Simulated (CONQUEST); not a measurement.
## Ag under changes of volume

One of the cells (16.707 Å³/atom); the others are scaled copies at fixed shape and fractional positions:

```
CELL_PARAMETERS angstrom
2.86950 0.00000 0.00000
0.00000 2.86950 0.00000
0.00000 0.00000 4.05808
ATOMIC_POSITIONS crystal
Ag 0.00000 0.00000 0.00000
Ag 0.50000 0.50000 0.50000
```

| Item | Value |
| --- | --- |
| Program | CONQUEST 1.3 |
| Functional | PBE |
| Potentials or basis | PseudoDojo NC PBE, SZP, grid of 32 × 32 × 40 points |
| k mesh | 9 × 9 × 7 |
| Occupations | fermi-dirac, width 0.05 eV |
| Spin | no spin polarisation |

```csv
volume (Å³/atom),energy over the lowest point (meV/atom),pressure (GPa)
16.025,?,?
16.366,55.62,13.1
16.707,30.72,10.4
17.048,12.44,6.8
17.389,0.00,4.9
```

**Question.** What does the run at 16.025 Å³/atom give?

**Answer.** Energy over the lowest point 86.96 meV/atom; pressure 16.8 GPa.

Worked out: A Birch-Murnaghan fit of order 2 (a polynomial in V^(-2/3)) to the other rows has no minimum within the range. It gives 87.67 meV/atom at 16.025 Å³/atom, against the run's 86.96, and -dE/dV = 16.9 GPa, against 16.8.

Energies are extrapolated to zero smearing.

Caveats: the atomic basis is small; the basis of atomic orbitals isn't converged, which shifts pressures, moduli and gaps; the run breaks the cell's symmetry a little.

Cost: 5 timed runs behind this (PBE equation of state) took 26 to 30 s of wall time each (median 28 s), on one thread of AMD EPYC 9R14 (Zen 4). Launch command: `Conquest`. The hosts were shared with other jobs.
